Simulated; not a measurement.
# WN2: input, output and frames of a trajectory

All numbers below come from DFT PBE, scalar-relativistic, plane waves, PAW. Cutoff 420 eV, shifted (0.5, 0.5, 0.5 steps) 2×2×2 k-points, Fermi–Dirac smearing of 0.16 eV. The mesh is coarse. Spin–orbit coupling is left out, which can shift energies with elements as heavy as these. No spin polarisation.

18 atoms, starting at 1.06 times the perfect crystal's volume (space group P6_3/mmc, the cell as given, not relaxed at this level); Langevin thermostat at 1800 K (friction 0.005 fs⁻¹), fixed cell; 46 steps of 1 fs. The run is short and not equilibrated.

The run converged.

Command:
```bash
dft run input.yaml --threads 4 --pin off --max-ram 5120MiB --backend cpu --events-out ev --progress --plain --runs-dir out
```

Input:
```yaml
crystal:
  lattice:
    - [4.4698162507, -2.5806496155, 0.0]
    - [-1.0e-10, 5.1612992311, 0.0]
    - [0.0, 0.0, 7.913619218]
  atoms:
    - { symbol: W, position: [0.0, 0.3333333333, 0.75] }
    - { symbol: W, position: [0.6666666667, 0.6666666667, 0.75] }
    - { symbol: W, position: [0.3333333333, 1.0, 0.75] }
    - { symbol: W, position: [0.3333333333, 0.3333333333, 0.25] }
    - { symbol: W, position: [0.0, 0.6666666667, 0.25] }
    - { symbol: W, position: [0.6666666667, 1.0, 0.25] }
    - { symbol: "N", position: [0.0, 0.0, 0.9095909] }
    - { symbol: "N", position: [0.6666666667, 0.3333333333, 0.9095909] }
    - { symbol: "N", position: [0.3333333333, 0.6666666667, 0.9095909] }
    - { symbol: "N", position: [0.0, 0.0, 0.0904091] }
    - { symbol: "N", position: [0.6666666667, 0.3333333333, 0.0904091] }
    - { symbol: "N", position: [0.3333333333, 0.6666666667, 0.0904091] }
    - { symbol: "N", position: [0.0, 0.0, 0.4095909] }
    - { symbol: "N", position: [0.6666666667, 0.3333333333, 0.4095909] }
    - { symbol: "N", position: [0.3333333333, 0.6666666667, 0.4095909] }
    - { symbol: "N", position: [0.0, 0.0, 0.5904091] }
    - { symbol: "N", position: [0.6666666667, 0.3333333333, 0.5904091] }
    - { symbol: "N", position: [0.3333333333, 0.6666666667, 0.5904091] }
basis:
  ecutwfc: 420
kpoints:
  mp_grid: { grid: [2, 2, 2], shift: [0.5, 0.5, 0.5] }
hamiltonian:
  xc: pbe
scf:
  occupations: { method: fermi_dirac, width: 0.1551 }
  lower_state_search: "off"
  convergence: { dr2_threshold: 1.0e-07 }
output:
  forces: true
  stress: true
md:
  timestep: 1.0
  n_steps: 46
  ensemble: nvt_langevin
  temperature: 1800.0
  initial_velocities: maxwell_boltzmann
  seed: 65078
  friction: 0.005
```

Output (its end):
```
...
SCF converged after 6 iterations
Free energy (F): -66918.975728 eV
Harris-Foulkes:  -66918.975728 eV  (|F-HF|=3.16e-9)
Internal energy: -66918.961403 eV  (E = F + TS)
E sigma→0 (E₀):  -66918.968566 eV
Entropy (-TS):   -0.014325 eV (-0.796 meV/atom)
Fermi energy:    16.550840 eV
--- Per-component energies (eV) ---
  E_band       = -673.548227
  E_kinetic    = 4257.530743
  E_local      = -6762.330804  (includes V_loc(G=0)·N_el)
  E_nonlocal   = 540.041472
  E_hartree    = 2302.173163
  E_xc         = -2315.434186
  E_vxc        = -2340.017292  (∫ρ·V_xc dr)
  E_paw        = -52896.578277  (= ΣΔE_a)
  E_vpaw       = -973.118810  (= ΣTr[D̂ρ^β])
  E_aug_tail   = 0.000813  (compensation charges beyond the density's cutoff)
  E_ewald      = -12044.364327
  E_smearing   = -0.014325  (= −TS)
  E_closure    = 0.000000  (closes the sum)
  Σ components = -66918.975728   (vs F -66918.975728, Δ=0.00e0)
--- Forces (eV/Å), atoms counted from 1 ---
  atom   1  W      0.69763328     2.34811951     1.24413300
  atom   2  W     -0.32138200    -0.18243259    -3.35397129
  atom   3  W     -0.60062758    -1.80987606     1.70914421
  atom   4  W      0.20617941    -2.85648472     1.70487549
  atom   5  W     -1.36960587    -0.14185346    -2.49914162
  atom   6  W      2.12539097     0.28080311    -1.66618083
  atom   7  N      0.13832748     0.15649330     3.43200882
  atom   8  N     -0.97274198    -0.90390392     1.49932969
  atom   9  N     -1.35155647     0.69848358     1.18667681
  atom  10  N      1.80411131    -0.61071259    -0.86617799
  atom  11  N     -0.31366594    -0.15219861    -1.40079308
  atom  12  N     -1.31999259     0.97817121    -2.05751378
  atom  13  N      0.22228737    -0.19836363     2.87318815
  atom  14  N      0.47140590     1.19172566     0.52947284
  atom  15  N     -0.50078083     2.47822941     1.86304484
  atom  16  N      0.11538404    -1.38123751    -0.65987981
  atom  17  N      2.08264826     0.19935658    -1.94605730
  atom  18  N     -1.11302154    -0.09431749    -1.59211411
  max |Σ_I F_I| component: 4.40e-5 eV/Å
--- Stress (GPa, compression-positive) ---
       -7.669541       0.399829      -1.358219
        0.399829      -6.134323       0.959542
       -1.358219       0.959542     -16.147041
  P = ⅓ Tr σ = -9.9836 GPa (-99.836 kbar)
--- MD trajectory: 46 steps, t = 0.0 → 46.0 fs ---
  final state: T = 684.3 K   F+E_penalty+E_count = -66918.97572850 eV   E_kin = 1.592072 eV
```

Frames along the run (Å, eV/Å; dE is the potential energy from the first frame):

```xyz
18
Lattice="4.470 -2.581 0.000 0.000 5.161 0.000 0.000 0.000 7.914" Properties=species:S:1:pos:R:3:forces:R:3 pbc="T T T" time_fs=0.00 dE_eV=0.0000 T_K=1700
W     0.000    1.720    5.935   -0.065   -0.038    0.000
W     2.980    1.720    5.935   -0.065   -0.038    0.000
W     1.490    4.301    5.935   -0.065   -0.038    0.000
W     1.490    0.860    1.978    0.065    0.038    0.000
W     0.000    3.441    1.978    0.065    0.038    0.000
W     2.980    3.441    1.978    0.065    0.038    0.000
N     0.000    0.000    7.198    0.063    0.036   -0.145
N     2.980    0.000    7.198    0.063    0.036   -0.145
N     1.490    2.581    7.198    0.063    0.036   -0.145
N     0.000    0.000    0.715   -0.063   -0.036    0.145
N     2.980    0.000    0.715   -0.063   -0.036    0.145
N     1.490    2.581    0.715   -0.063   -0.036    0.145
N     0.000    0.000    3.241   -0.063   -0.036   -0.145
N     2.980    0.000    3.241   -0.063   -0.036   -0.145
N     1.490    2.581    3.241   -0.063   -0.036   -0.145
N     0.000    0.000    4.672    0.063    0.036    0.145
N     2.980    0.000    4.672    0.063    0.036    0.145
N     1.490    2.581    4.672    0.063    0.036    0.145
18
Lattice="4.470 -2.581 0.000 0.000 5.161 0.000 0.000 0.000 7.914" Properties=species:S:1:pos:R:3:forces:R:3 pbc="T T T" time_fs=4.00 dE_eV=0.6253 T_K=1187
W     0.006    1.721    5.923   -0.715   -0.387   -0.111
W     2.997    1.725    5.952   -0.717   -0.553   -0.705
W     1.487    4.300    5.926    0.226    0.237   -0.232
W     1.482    0.858    1.967   -0.121    0.796    0.514
W     0.007    3.438    1.986   -0.614    0.117   -0.284
W     2.968    3.438    1.989   -0.107   -0.242   -0.199
N    -0.031   -0.006    7.174    0.754   -0.097    1.375
N     2.945   -0.030    7.151    0.680    0.398    1.491
N     1.467    2.570    7.144    0.013    0.485    1.418
N     0.032   -0.049    0.785   -0.832    0.909   -1.990
N     2.967   -0.037    0.790   -0.096    0.460   -2.093
N     1.396    2.637    0.680    1.392   -1.153    0.032
N    -0.062   -0.002    3.234    1.171   -0.148    0.807
N     2.998    0.024    3.204   -0.452   -0.437    0.891
N     1.482    2.633    3.216   -0.092   -0.771    1.056
N     0.040   -0.030    4.707   -0.917    0.675   -1.177
N     3.004    0.003    4.636   -0.177    0.124    0.565
N     1.465    2.615    4.714    0.606   -0.412   -1.356
18
Lattice="4.470 -2.581 0.000 0.000 5.161 0.000 0.000 0.000 7.914" Properties=species:S:1:pos:R:3:forces:R:3 pbc="T T T" time_fs=8.00 dE_eV=1.7334 T_K=722
W     0.009    1.720    5.911   -1.410   -0.696   -0.131
W     3.010    1.726    5.965   -1.381   -0.951   -1.164
W     1.485    4.302    5.916    0.508    0.203   -0.107
W     1.471    0.858    1.956   -0.179    1.267    0.940
W     0.016    3.436    1.991   -1.440    0.357   -0.530
W     2.954    3.432    1.999   -0.075   -0.423   -0.449
N    -0.054   -0.019    7.170    1.279    0.002    1.823
N     2.919   -0.058    7.126    1.130    0.799    1.824
N     1.431    2.562    7.102    0.340    0.838    2.561
N     0.054   -0.076    0.815   -1.439    1.442   -2.726
N     2.941   -0.063    0.836    0.132    0.811   -2.966
N     1.323    2.676    0.658    2.435   -1.968   -0.334
N    -0.111   -0.007    3.234    2.080   -0.181    1.269
N     3.016    0.042    3.169   -0.865   -0.775    1.895
N     1.468    2.679    3.210   -0.029   -1.431    1.532
N     0.065   -0.049    4.740   -1.731    1.144   -2.223
N     3.030    0.008    4.607   -0.453    0.168    0.765
N     1.439    2.633    4.730    1.098   -0.607   -1.978
18
Lattice="4.470 -2.581 0.000 0.000 5.161 0.000 0.000 0.000 7.914" Properties=species:S:1:pos:R:3:forces:R:3 pbc="T T T" time_fs=13.00 dE_eV=2.3106 T_K=502
W     0.010    1.715    5.898   -2.026   -0.974   -0.160
W     3.021    1.725    5.977   -1.863   -1.031   -1.453
W     1.482    4.306    5.904    0.720   -0.090    0.243
W     1.458    0.861    1.940   -0.243    1.360    1.255
W     0.023    3.430    1.998   -2.316    0.704   -0.804
W     2.936    3.424    2.013    0.001   -0.494   -0.664
N    -0.068   -0.038    7.208    1.470    0.192    1.230
N     2.910   -0.095    7.118    1.226    1.300    1.798
N     1.375    2.567    7.075    1.219    0.893    3.037
N     0.053   -0.082    0.799   -1.611    1.352   -2.269
N     2.909   -0.086    0.847    0.498    0.961   -3.041
N     1.265    2.684    0.640    2.917   -2.243   -0.343
N    -0.139   -0.021    3.252    2.390    0.007    0.873
N     3.011    0.053    3.154   -0.810   -0.879    2.030
N     1.449    2.711    3.245    0.129   -1.842    0.928
N     0.080   -0.054    4.747   -2.189    1.259   -2.372
N     3.059    0.033    4.584   -0.865   -0.116    1.183
N     1.419    2.631    4.712    1.354   -0.359   -1.471
18
Lattice="4.470 -2.581 0.000 0.000 5.161 0.000 0.000 0.000 7.914" Properties=species:S:1:pos:R:3:forces:R:3 pbc="T T T" time_fs=17.00 dE_eV=2.0603 T_K=596
W     0.008    1.708    5.890   -1.934   -0.757    0.074
W     3.025    1.723    5.984   -1.954   -0.748   -1.451
W     1.478    4.311    5.896    0.727   -0.290    0.631
W     1.451    0.866    1.928   -0.215    1.042    1.323
W     0.027    3.424    2.007   -2.702    0.914   -1.152
W     2.923    3.420    2.024    0.205   -0.416   -0.998
N    -0.059   -0.059    7.257    1.054    0.398   -0.393
N     2.912   -0.105    7.124    1.111    1.364    1.699
N     1.341    2.577    7.089    1.730    0.694    2.182
N     0.040   -0.073    0.763   -1.305    0.917   -0.669
N     2.897   -0.090    0.817    0.570    0.839   -2.388
N     1.250    2.665    0.621    2.701   -1.925    0.401
N    -0.131   -0.026    3.276    1.966    0.155    0.005
N     2.992    0.047    3.166   -0.423   -0.681    1.323
N     1.435    2.711    3.277    0.307   -1.727   -0.365
N     0.074   -0.038    4.735   -1.898    0.879   -1.809
N     3.072    0.044    4.579   -1.136   -0.272    1.498
N     1.415    2.634    4.678    1.197   -0.385    0.086
18
Lattice="4.470 -2.581 0.000 0.000 5.161 0.000 0.000 0.000 7.914" Properties=species:S:1:pos:R:3:forces:R:3 pbc="T T T" time_fs=21.00 dE_eV=1.8499 T_K=751
W     0.003    1.701    5.882   -1.515   -0.266    0.573
W     3.028    1.720    5.990   -1.879   -0.380   -1.364
W     1.475    4.316    5.888    0.502   -0.332    1.077
W     1.444    0.872    1.917   -0.157    0.617    1.357
W     0.032    3.416    2.017   -3.002    0.893   -1.530
W     2.911    3.417    2.029    0.418   -0.359   -1.288
N    -0.042   -0.076    7.309    0.409    0.486   -3.432
N     2.926   -0.102    7.144    0.690    1.157    1.215
N     1.324    2.580    7.127    1.993    0.441    0.174
N     0.010   -0.048    0.725   -0.644    0.353    2.259
N     2.883   -0.095    0.764    0.694    0.774   -1.325
N     1.264    2.626    0.599    1.997   -1.217    1.971
N    -0.102   -0.025    3.306    1.058    0.221   -1.690
N     2.952    0.030    3.189    0.293   -0.311    0.410
N     1.421    2.689    3.299    0.553   -1.399   -1.995
N     0.048   -0.009    4.696   -0.952    0.200   -0.072
N     3.073    0.056    4.589   -1.314   -0.500    1.543
N     1.424    2.629    4.644    0.856   -0.378    2.118
18
Lattice="4.470 -2.581 0.000 0.000 5.161 0.000 0.000 0.000 7.914" Properties=species:S:1:pos:R:3:forces:R:3 pbc="T T T" time_fs=25.00 dE_eV=1.8676 T_K=842
W    -0.004    1.692    5.874   -0.845    0.426    1.366
W     3.030    1.717    5.995   -1.764   -0.029   -1.298
W     1.473    4.320    5.880    0.408   -0.212    1.762
W     1.440    0.881    1.905   -0.028   -0.009    1.646
W     0.035    3.409    2.028   -3.189    0.794   -1.682
W     2.899    3.417    2.034    0.628   -0.217   -1.637
N    -0.023   -0.084    7.327   -0.042    0.492   -5.079
N     2.949   -0.084    7.188    0.218    0.801   -0.205
N     1.334    2.581    7.165    1.885    0.133   -1.754
N    -0.038   -0.024    0.711    0.066    0.058    3.802
N     2.886   -0.084    0.712    0.558    0.584    0.228
N     1.302    2.575    0.601    1.283   -0.367    2.977
N    -0.064   -0.022    3.318    0.138    0.213   -3.486
N     2.910    0.010    3.224    0.912    0.041   -0.407
N     1.409    2.646    3.298    0.787   -0.983   -2.783
N     0.023    0.040    4.651   -0.107   -0.621    1.995
N     3.059    0.064    4.623   -1.297   -0.687    1.067
N     1.448    2.624    4.618    0.388   -0.416    3.487
18
Lattice="4.470 -2.581 0.000 0.000 5.161 0.000 0.000 0.000 7.914" Properties=species:S:1:pos:R:3:forces:R:3 pbc="T T T" time_fs=29.00 dE_eV=1.7299 T_K=871
W    -0.010    1.683    5.865   -0.214    0.976    2.105
W     3.030    1.715    6.002   -1.677    0.196   -1.483
W     1.472    4.322    5.874    0.339   -0.220    2.268
W     1.440    0.891    1.895   -0.046   -0.873    2.063
W     0.035    3.405    2.039   -3.313    0.714   -1.840
W     2.887    3.416    2.032    0.759   -0.044   -1.904
N    -0.002   -0.085    7.293   -0.402    0.761   -3.115
N     2.969   -0.057    7.230   -0.022    0.445   -2.343
N     1.364    2.575    7.192    1.555   -0.019   -2.333
N    -0.090    0.008    0.724    0.849   -0.398    2.051
N     2.895   -0.067    0.668    0.339    0.410    2.441
N     1.347    2.534    0.631    0.764    0.416    2.379
N    -0.036   -0.019    3.299   -0.409    0.211   -3.489
N     2.868   -0.016    3.249    1.439    0.400   -0.647
N     1.402    2.588    3.276    0.958   -0.436   -1.719
N     0.000    0.084    4.621    0.358   -1.304    2.449
N     3.036    0.059    4.661   -1.210   -0.732    0.267
N     1.481    2.617    4.618   -0.069   -0.505    2.849
18
Lattice="4.470 -2.581 0.000 0.000 5.161 0.000 0.000 0.000 7.914" Properties=species:S:1:pos:R:3:forces:R:3 pbc="T T T" time_fs=33.00 dE_eV=1.6801 T_K=915
W    -0.015    1.675    5.858    0.336    1.503    2.661
W     3.031    1.711    6.006   -1.627    0.339   -1.761
W     1.472    4.324    5.869    0.257   -0.448    2.536
W     1.439    0.902    1.887   -0.136   -2.273    2.589
W     0.031    3.405    2.048   -3.290    0.498   -1.966
W     2.874    3.415    2.028    0.835    0.151   -1.800
N     0.008   -0.077    7.229   -0.701    1.127   -0.454
N     2.995   -0.025    7.247   -0.240    0.081   -3.289
N     1.412    2.565    7.192    1.051   -0.134   -1.162
N    -0.141    0.037    0.751    1.812   -0.906   -0.205
N     2.911   -0.050    0.653    0.174    0.318    3.475
N     1.395    2.497    0.692    0.273    1.513   -0.216
N    -0.023   -0.017    3.251   -0.678    0.427   -1.555
N     2.835   -0.050    3.265    1.775    0.825   -0.550
N     1.404    2.528    3.245    1.011    0.333    0.160
N    -0.015    0.122    4.610    0.553   -2.103    1.087
N     3.001    0.040    4.701   -0.900   -0.606   -0.759
N     1.513    2.603    4.641   -0.506   -0.646    1.211
18
Lattice="4.470 -2.581 0.000 0.000 5.161 0.000 0.000 0.000 7.914" Properties=species:S:1:pos:R:3:forces:R:3 pbc="T T T" time_fs=38.00 dE_eV=2.0752 T_K=705
W    -0.021    1.670    5.855    0.650    1.995    2.678
W     3.029    1.707    6.005   -1.443    0.375   -2.276
W     1.472    4.329    5.865   -0.032   -1.077    2.502
W     1.438    0.906    1.883   -0.197   -3.951    2.775
W     0.024    3.406    2.058   -2.847    0.090   -2.225
W     2.861    3.415    2.024    1.120    0.321   -1.587
N     0.010   -0.063    7.136   -0.702    1.425    1.792
N     3.026    0.024    7.228   -0.586   -0.631   -1.280
N     1.480    2.548    7.172    0.224   -0.006    0.215
N    -0.177    0.063    0.772    2.455   -1.247   -1.345
N     2.941   -0.018    0.684    0.142    0.202    1.663
N     1.457    2.468    0.754   -0.430    2.542   -2.677
N    -0.034   -0.015    3.186   -0.665    0.664    0.910
N     2.824   -0.072    3.271    1.695    1.097   -0.200
N     1.426    2.445    3.209    0.686    1.734    2.052
N    -0.030    0.137    4.611    0.621   -2.573   -0.515
N     2.930    0.013    4.735    0.221   -0.230   -1.898
N     1.544    2.575    4.689   -0.911   -0.730   -0.586
18
Lattice="4.470 -2.581 0.000 0.000 5.161 0.000 0.000 0.000 7.914" Properties=species:S:1:pos:R:3:forces:R:3 pbc="T T T" time_fs=42.00 dE_eV=2.3184 T_K=576
W    -0.026    1.667    5.858    0.715    2.206    2.066
W     3.023    1.705    6.004   -0.983    0.177   -2.872
W     1.471    4.332    5.866   -0.383   -1.544    2.205
W     1.439    0.904    1.885   -0.124   -3.969    2.270
W     0.019    3.408    2.061   -2.218   -0.204   -2.403
W     2.852    3.420    2.020    1.662    0.258   -1.574
N    -0.004   -0.033    7.086   -0.299    1.115    2.835
N     3.047    0.046    7.198   -0.879   -1.050    0.691
N     1.534    2.535    7.152   -0.604    0.354    1.038
N    -0.178    0.065    0.762    2.311   -1.059   -1.273
N     2.963    0.003    0.733    0.112    0.091   -0.329
N     1.500    2.480    0.765   -0.939    2.139   -3.034
N    -0.056   -0.006    3.138   -0.327    0.541    2.208
N     2.842   -0.074    3.262    1.237    1.168    0.201
N     1.465    2.405    3.206    0.036    2.478    2.453
N    -0.029    0.124    4.608    0.439   -2.272   -0.857
N     2.875   -0.004    4.734    1.299    0.094   -2.257
N     1.558    2.547    4.725   -1.053   -0.522   -1.365
18
Lattice="4.470 -2.581 0.000 0.000 5.161 0.000 0.000 0.000 7.914" Properties=species:S:1:pos:R:3:forces:R:3 pbc="T T T" time_fs=46.00 dE_eV=2.2534 T_K=684
W    -0.030    1.664    5.863    0.698    2.348    1.244
W     3.016    1.704    6.004   -0.321   -0.182   -3.354
W     1.472    4.335    5.870   -0.601   -1.810    1.709
W     1.437    0.900    1.886    0.206   -2.856    1.705
W     0.011    3.409    2.059   -1.370   -0.142   -2.499
W     2.844    3.425    2.015    2.125    0.281   -1.666
N    -0.021    0.017    7.064    0.138    0.156    3.432
N     3.059    0.039    7.176   -0.973   -0.904    1.499
N     1.581    2.534    7.157   -1.352    0.698    1.187
N    -0.158    0.058    0.733    1.804   -0.611   -0.866
N     2.996    0.021    0.775   -0.314   -0.152   -1.401
N     1.533    2.516    0.734   -1.320    0.978   -2.058
N    -0.081    0.024    3.101    0.222   -0.198    2.873
N     2.883   -0.068    3.248    0.471    1.192    0.529
N     1.499    2.393    3.230   -0.501    2.478    1.863
N    -0.021    0.086    4.602    0.115   -1.381   -0.660
N     2.838   -0.011    4.712    2.083    0.199   -1.946
N     1.564    2.518    4.744   -1.113   -0.094   -1.592
```

Wall-clock times with 18 atoms in the input: PBE single point, 3.5 s; PBE dynamics run, 79 s. They ran on 4 threads (processor not recorded). This isn't a like-for-like benchmark. The program was a development build.
